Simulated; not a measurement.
Band structure of K2Au3

```yaml
crystal:
  lattice:
    - [-2.43750, 2.77270, 5.00200]
    - [2.43750, -2.77270, 5.00200]
    - [2.43750, 2.77270, -5.00200]
  atoms:
    - { symbol: K, position: [0.69700, 0.19700, 0.50000] }
    - { symbol: K, position: [0.30300, 0.80300, 0.50000] }
    - { symbol: Au, position: [0.00000, 0.00000, 0.00000] }
    - { symbol: Au, position: [0.25360, 0.50000, 0.75360] }
    - { symbol: Au, position: [0.74640, 0.50000, 0.24640] }
```

Atoms are numbered in the order listed.

The cell is COD entry 7209415, as deposited and not checked against the literature; nothing was relaxed.

Spin–orbit coupling is left out, though it moves levels of the heavy atoms by tenths of an eV or more.

Theory: DFT, PBE, all-electron LAPW, scalar-relativistic.

The runs use a Γ-centred 6×6×8 k mesh, Fermi–Dirac smearing of 0.08 eV, basis error target 1 meV/atom, no spin polarisation; this mesh doesn't keep the crystal's whole symmetry, which leaves small spurious terms.

Points in fractions of the reciprocal vectors of this cell: Γ (0, 0, 0), X (0.5, 0.5, -0.5), F2 (0.309, 0.691, -0.309), Σ0 (-0.309, 0.309, 0.309), Y0 (0.327, -0.327, 0.327), U0 (0.673, 0.327, -0.327). The path joins them by straight lines in the order Γ–X–F2–Σ0–Γ–Y0–U0–X–Γ; legs that retrace an earlier one aren't tabulated. Energies are in eV from the Fermi level.

Task: Metal or insulator at this level of theory?

Result: No gap opens: metallic or semimetallic.

Task: Tabulate bands 77 to 82, counted from the lowest band of the run, along the path.

Result: 
```json
{"k (1/Å)": "0.00", "point": "Γ", "band 77": "-2.65", "band 78": "-2.15", "band 79": "0.48", "band 80": "1.26", "band 81": "1.29", "band 82": "1.40"}
{"k (1/Å)": "0.16", "point": "", "band 77": "-2.65", "band 78": "-2.15", "band 79": "0.29", "band 80": "0.78", "band 81": "1.31", "band 82": "1.42"}
{"k (1/Å)": "0.31", "point": "", "band 77": "-2.64", "band 78": "-2.15", "band 79": "-0.28", "band 80": "0.15", "band 81": "1.45", "band 82": "1.47"}
{"k (1/Å)": "0.47", "point": "", "band 77": "-2.64", "band 78": "-2.15", "band 79": "-1.00", "band 80": "-0.10", "band 81": "1.53", "band 82": "1.59"}
{"k (1/Å)": "0.63", "point": "X", "band 77": "-2.63", "band 78": "-2.15", "band 79": "-1.31", "band 80": "-0.18", "band 81": "1.55", "band 82": "1.65"}
{"k (1/Å)": "0.75", "point": "", "band 77": "-2.64", "band 78": "-2.13", "band 79": "-1.16", "band 80": "-0.31", "band 81": "1.32", "band 82": "1.57"}
{"k (1/Å)": "0.87", "point": "", "band 77": "-2.64", "band 78": "-2.06", "band 79": "-0.80", "band 80": "-0.78", "band 81": "0.97", "band 82": "1.62"}
{"k (1/Å)": "1.00", "point": "", "band 77": "-2.65", "band 78": "-1.89", "band 79": "-1.53", "band 80": "-0.29", "band 81": "0.93", "band 82": "1.71"}
{"k (1/Å)": "1.12", "point": "F2", "band 77": "-2.66", "band 78": "-2.13", "band 79": "-1.68", "band 80": "0.27", "band 81": "1.05", "band 82": "1.86"}
{"k (1/Å)": "1.29", "point": "", "band 77": "-2.67", "band 78": "-2.31", "band 79": "-1.58", "band 80": "0.84", "band 81": "1.21", "band 82": "1.95"}
{"k (1/Å)": "1.47", "point": "", "band 77": "-2.68", "band 78": "-2.36", "band 79": "-1.54", "band 80": "1.27", "band 81": "1.71", "band 82": "1.89"}
{"k (1/Å)": "1.64", "point": "", "band 77": "-2.67", "band 78": "-2.31", "band 79": "-1.58", "band 80": "0.84", "band 81": "1.21", "band 82": "1.95"}
{"k (1/Å)": "1.82", "point": "Σ0", "band 77": "-2.66", "band 78": "-2.13", "band 79": "-1.68", "band 80": "0.27", "band 81": "1.05", "band 82": "1.86"}
{"k (1/Å)": "2.02", "point": "", "band 77": "-2.68", "band 78": "-2.31", "band 79": "-1.55", "band 80": "1.18", "band 81": "1.34", "band 82": "1.92"}
{"k (1/Å)": "2.22", "point": "", "band 77": "-2.66", "band 78": "-1.85", "band 79": "-1.65", "band 80": "1.50", "band 81": "1.57", "band 82": "1.82"}
{"k (1/Å)": "2.42", "point": "", "band 77": "-2.65", "band 78": "-2.10", "band 79": "-0.39", "band 80": "1.43", "band 81": "1.45", "band 82": "1.48"}
{"k (1/Å)": "2.62", "point": "Γ", "band 77": "-2.65", "band 78": "-2.15", "band 79": "0.48", "band 80": "1.26", "band 81": "1.29", "band 82": "1.40"}
{"k (1/Å)": "2.80", "point": "", "band 77": "-2.73", "band 78": "-2.40", "band 79": "-0.77", "band 80": "1.47", "band 81": "1.54", "band 82": "2.14"}
{"k (1/Å)": "2.99", "point": "", "band 77": "-2.92", "band 78": "-2.69", "band 79": "-2.16", "band 80": "1.52", "band 81": "2.00", "band 82": "2.13"}
{"k (1/Å)": "3.17", "point": "", "band 77": "-3.17", "band 78": "-2.83", "band 79": "-2.67", "band 80": "0.69", "band 81": "2.58", "band 82": "2.59"}
{"k (1/Å)": "3.36", "point": "Y0", "band 77": "-2.95", "band 78": "-2.69", "band 79": "-2.40", "band 80": "-0.18", "band 81": "2.48", "band 82": "2.74"}
{"k (1/Å)": "3.54", "point": "", "band 77": "-3.16", "band 78": "-2.73", "band 79": "-2.67", "band 80": "0.45", "band 81": "2.50", "band 82": "2.58"}
{"k (1/Å)": "3.72", "point": "", "band 77": "-3.17", "band 78": "-2.84", "band 79": "-2.67", "band 80": "1.24", "band 81": "1.62", "band 82": "2.60"}
{"k (1/Å)": "3.89", "point": "", "band 77": "-3.16", "band 78": "-2.73", "band 79": "-2.67", "band 80": "0.45", "band 81": "2.50", "band 82": "2.58"}
{"k (1/Å)": "4.07", "point": "U0", "band 77": "-2.95", "band 78": "-2.69", "band 79": "-2.40", "band 80": "-0.18", "band 81": "2.48", "band 82": "2.74"}
{"k (1/Å)": "4.17", "point": "", "band 77": "-2.71", "band 78": "-2.67", "band 79": "-1.81", "band 80": "-0.60", "band 81": "2.23", "band 82": "2.42"}
{"k (1/Å)": "4.27", "point": "", "band 77": "-2.73", "band 78": "-2.41", "band 79": "-1.12", "band 80": "-0.95", "band 81": "1.95", "band 82": "2.09"}
{"k (1/Å)": "4.37", "point": "", "band 77": "-2.72", "band 78": "-2.22", "band 79": "-1.21", "band 80": "-0.49", "band 81": "1.73", "band 82": "1.75"}
{"k (1/Å)": "4.47", "point": "X", "band 77": "-2.63", "band 78": "-2.15", "band 79": "-1.31", "band 80": "-0.18", "band 81": "1.55", "band 82": "1.65"}
```

Cost: the run behind this (5 atoms in its input) took 7.6 min of wall time on 2 threads (processor not recorded). The program was a development build.
